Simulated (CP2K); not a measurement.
## ZrPbO3 under changes of volume

One of the cells (14.912 Å³/atom); the others are scaled copies at fixed shape and fractional positions:

```
Pb Zr O
1.0
     4.20893    0.00000    0.00000
     0.00000    4.20893    0.00000
     0.00000    0.00000    4.20893
Pb Zr O
1 1 3
Direct
  0.50000 0.50000 0.50000
  0.00000 0.00000 0.00000
  0.00000 0.50000 0.00000
  0.00000 0.00000 0.50000
  0.50000 0.00000 0.00000
```

The cell is a database's computed one.

* Program: CP2K 2026.2
* Functional: LDA
* Potentials or basis: GTH_POTENTIALS Pb GTH-PADE-q4, Zr GTH-PADE-q12, O GTH-PADE-q6; TZVP-MOLOPT-PBE-GTH basis
* Density cutoff: 8163 eV
* k mesh: 6 × 6 × 6
* Occupations: fermi-dirac, width 0.01 eV
* Spin: no spin polarisation

```tsv
volume (Å³/atom)	energy over the lowest point (meV/atom)	pressure (GPa)	gap on the mesh (eV)
14.018	0.00	-2.0	2.27
14.316	7.09	-5.5	2.21
14.614	20.25	-8.6	2.15
14.912	38.82	-11.3	2.09
15.211	62.21	-13.8	2.04
15.509	89.89	-15.9	1.99
15.807	?	?	?
```

Q: What does the run at 15.807 Å³/atom give?

A: Energy over the lowest point 121.38 meV/atom; pressure -17.9 GPa; gap on the mesh 1.94 eV.

Worked out: A Birch-Murnaghan fit of order 3 (a polynomial in V^(-2/3)) to the other rows has its minimum at 13.85 Å³/atom, just outside them, with B0 = V·E''(V) = 181 GPa and B' = 4.4. It gives 121.35 meV/atom at 15.807 Å³/atom, against the run's 121.38, and -dE/dV = -17.9 GPa, against -17.9. A straight line through the other rows of the gap, of slope -2.79 eV per unit of ln V, extrapolates to 1.93 eV, against the run's 1.94.

Energies are extrapolated to zero smearing.

Caveats: spin-orbit coupling is left out, which as a rule narrows the gap of such compounds by several tenths of an eV; the basis of atomic orbitals isn't converged, which shifts pressures, moduli and gaps.

A mesh can miss the band edges.

Time and hardware: 7 timed runs behind this (LDA single point; inputs of 5 atoms) took 24 to 33 s of wall time each (median 26 s), on 3 MPI ranks of Arm Neoverse V1. Launch command: `OMP_NUM_THREADS=1 mpirun -n 3 cp2k.psmp -i zrpbo3_eos.inp -o zrpbo3_eos.out`. The hosts were shared with other jobs.
